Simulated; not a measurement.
The crystal of Ti$_{3}$AlN (Pm-3m), relaxed at this level, has 14.05 Å³/atom and no gap on the mesh:

```cif
data_structure
_symmetry_space_group_name_H-M 'Pm-3m'
_symmetry_Int_Tables_number 221
_cell_length_a 4.1267
_cell_length_b 4.1267
_cell_length_c 4.1267
_cell_angle_alpha 90.000
_cell_angle_beta 90.000
_cell_angle_gamma 90.000
_cell_volume 70.27
loop_
_atom_site_label
_atom_site_type_symbol
_atom_site_symmetry_multiplicity
_atom_site_Wyckoff_symbol
_atom_site_fract_x
_atom_site_fract_y
_atom_site_fract_z
_atom_site_occupancy
Ti1 Ti 3 c 0.50000 0.00000 0.50000 1
Al1 Al 1 a 0.00000 0.00000 0.00000 1
N1 N 1 b 0.50000 0.50000 0.50000 1
```

From a supercell of 20 atoms with 4 N sites, N atoms were taken out at random (neutral cells). Vacancies this close interact, so the results aren't those of isolated ones. Each cell was relaxed without symmetry on coarser meshes and computed once more; the crystal stands on its own mesh of 10×10×10. Computed with DFT PBE, scalar-relativistic, plane waves, PAW.

Settings: cutoff 420 eV, Γ-centred mesh 6×6×6 on the computed 19-atom cell, Gaussian smearing of 0.10 eV; no spin polarisation.

Task: What do the vacancies cost, and what do they do to volume and gap?

Result: One draw a row:

| atoms removed | energy a vacancy, N at its standard state (eV) | cell volume / perfect | gap on mesh (eV) | P (GPa) | largest force (eV/Å) |
| --- | --- | --- | --- | --- | --- |
| 1 | 3.50 | 0.990 | 0.00 | -0.1 | 0.02 |
| 1 | 3.50 | 0.989 | 0.00 | 0.0 | 0.01 |
| 1 | 3.50 | 0.988 | 0.00 | 0.1 | 0.02 |

Spin polarisation was left out, and a magnetic state may lie lower.

Cost: 6 runs of about 18 core-minutes in all (earlier runs that led there not counted), on Intel Xeon Platinum 8488C (Sapphire Rapids) (shared hosts).